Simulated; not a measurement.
Relax this structure to zero stress and force, keeping its symmetry:

```
Y Al Fe
1.0
     2.76938    1.59890    4.38155
    -2.76938    1.59890    4.38155
     0.00000   -3.19780    4.38155
Y Al Fe
2 3 1
Direct
  0.62569 0.62569 0.62569
  0.37431 0.37431 0.37431
  0.00000 0.50000 0.00000
  0.50000 0.00000 0.00000
  0.00000 0.00000 0.50000
  0.00000 0.00000 0.00000
```

The calculation used DFT PBE, scalar-relativistic, plane waves, PAW.

Settings: cutoff 420 eV, Γ-centred mesh 12×12×12 on the computed 6-atom cell, Gaussian smearing of 0.10 eV; collinear spin from starting moments 0 0 0 0 0 2.46 μB.

Question: What does it relax to?

Answer: The volume drops by 0.12 Å³/atom to 19.29 Å³/atom, and the energy falls by 0.3 meV/atom. The cell ends with a moment of 1.96 μB (only this magnetic start was tried). Final structure:
```xyz
6
Lattice="2.7657 1.5968 4.3669 -2.7657 1.5968 4.3669 0.0000 -3.1936 4.3669" Properties=species:S:1:pos:R:3 pbc="T T T"
Y     0.0000    0.0000    8.2050
Y     0.0000    0.0000    4.8956
Al   -1.3828    0.7984    2.1834
Al    1.3828    0.7984    2.1834
Al    0.0000   -1.5968    2.1834
Fe    0.0000    0.0000    0.0000
```

Only parallel moments were tried here.

Cost: 1 run of about 13 core-minutes, on AMD EPYC (Zen 3) (shared hosts).